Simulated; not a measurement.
FeRh under compression and expansion

```
CELL_PARAMETERS angstrom
2.99300 0.00000 0.00000
0.00000 2.99300 0.00000
0.00000 0.00000 2.99300
ATOMIC_POSITIONS crystal
Fe 0.00000 0.00000 0.00000
Rh 0.50000 0.50000 0.50000
```

The cell is COD entry 1541194, as deposited and not checked against the literature; nothing was relaxed.

The magnetic state is the one reached from the start moments; no search over orders was made, so it needn't be the ground state.

Levels of theory: DFT, PBE, all-electron LAPW, scalar-relativistic; DFT, PBE, PAW with the program's default frozen-core files, scalar-relativistic.

For LAPW: a Γ-centred 11×11×11 k mesh, Fermi–Dirac smearing of 0.08 eV, basis error target 0.5 meV/atom, spin-polarised from start moments Fe1 3 μB. PAW takes a cutoff of 420 eV at this cell. The runs share mesh, smearing and spin set-up. Plane-wave (PAW) pressures include the program's estimate of the Pulay term.

The cell above is scaled evenly, with fractional coordinates and shape held.

Task: Estimate the equilibrium volume and bulk modulus that full-potential LAPW gives for this fixed shape.

Result: V0 = 13.62 Å³/atom, B0 = 195 GPa, B0′ = 4.6, from a third-order Birch–Murnaghan fit to these pressures:
```json
{"V/V(cell)": "0.9405", "V (Å³/atom)": "12.608", "P, LAPW (GPa)": "17.88", "P, PAW (GPa)": "17.98", "moment, LAPW (μB)": "4.14", "free energy over the lowest listed, PAW (meV/atom)": "51.3"}
{"V/V(cell)": "0.9700", "V (Å³/atom)": "13.004", "P, LAPW (GPa)": "9.97", "P, PAW (GPa)": "10.05", "moment, LAPW (μB)": "4.19", "free energy over the lowest listed, PAW (meV/atom)": "17.0"}
{"V/V(cell)": "1.0000", "V (Å³/atom)": "13.406", "P, LAPW (GPa)": "3.13", "P, PAW (GPa)": "3.20", "moment, LAPW (μB)": "4.23", "free energy over the lowest listed, PAW (meV/atom)": "0.6"}
{"V/V(cell)": "1.0300", "V (Å³/atom)": "13.808", "P, LAPW (GPa)": "-2.65", "P, PAW (GPa)": "-2.59", "moment, LAPW (μB)": "4.26", "free energy over the lowest listed, PAW (meV/atom)": "0.0"}
{"V/V(cell)": "1.0600", "V (Å³/atom)": "14.210", "P, LAPW (GPa)": "-7.56", "P, PAW (GPa)": "-7.51", "moment, LAPW (μB)": "4.29", "free energy over the lowest listed, PAW (meV/atom)": "12.9"}
```

PAW's V0 lies 0.03 % from the all-electron value and its B0 0.0 %. Symmetry fixes shape and coordinates here, so this is the relaxed modulus.

Cost: 10 timed runs behind this (inputs of 2 atoms) took 4.6 to 31 s of wall time each (median 20 s), on one thread (processor not recorded). The program was a development build.
